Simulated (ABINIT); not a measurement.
Crystal: LaS.

```
La S
1.0
     0.00000    2.92700    2.92700
     2.92700    0.00000    2.92700
     2.92700    2.92700    0.00000
La S
1 1
Cartesian
  0.0000 0.0000 0.0000
  2.9270 2.9270 2.9270
```

Base run:

| Item | Value |
| --- | --- |
| Program | ABINIT 10.8.3 (patched build) |
| Functional | rPW86PBE |
| Potentials or basis | JTH PAW PBE v2.0 |
| Cutoff | 544 eV |
| k mesh | 8 × 8 × 8 |
| Occupations | fermi-dirac, width 0.05 eV |
| Spin | no spin polarisation |

Its results: band gap on the k mesh none (metal or under the smearing width); pressure 5.6 GPa.

**Question.** After a change of settings the same cell gave: band gap on the k mesh none (metal or under the smearing width); pressure 3.2 GPa. Which change was it?
A. functional from rPW86PBE to PBEsol; k mesh from 8 × 8 × 8 to 5 × 5 × 5
B. functional from rPW86PBE to WC
C. functional from rPW86PBE to PBEsol; k mesh from 8 × 8 × 8 to 10 × 10 × 10
D. functional from rPW86PBE to HCTH407

**Answer.** D.

Caveats: the PAW data sets were made with another functional, which shifts forces and pressure a little; spin-orbit coupling is left out, which moves the levels of the heavy elements.

Runs at the PBE level aren't shown here.

Cost: 9 timed runs behind this (inputs of 2 atoms) took 12 to 67 s of wall time each (median 60 s), on one thread of Arm Neoverse V2. For example: PBEsol single point (2 runs), 12 to 33 s each; WC band structure, 56 s; rPW86PBE band structure, 60 s; HCTH407 band structure, 67 s. The times give a sense of scale, and aren't a controlled comparison. The hosts were shared with other jobs.
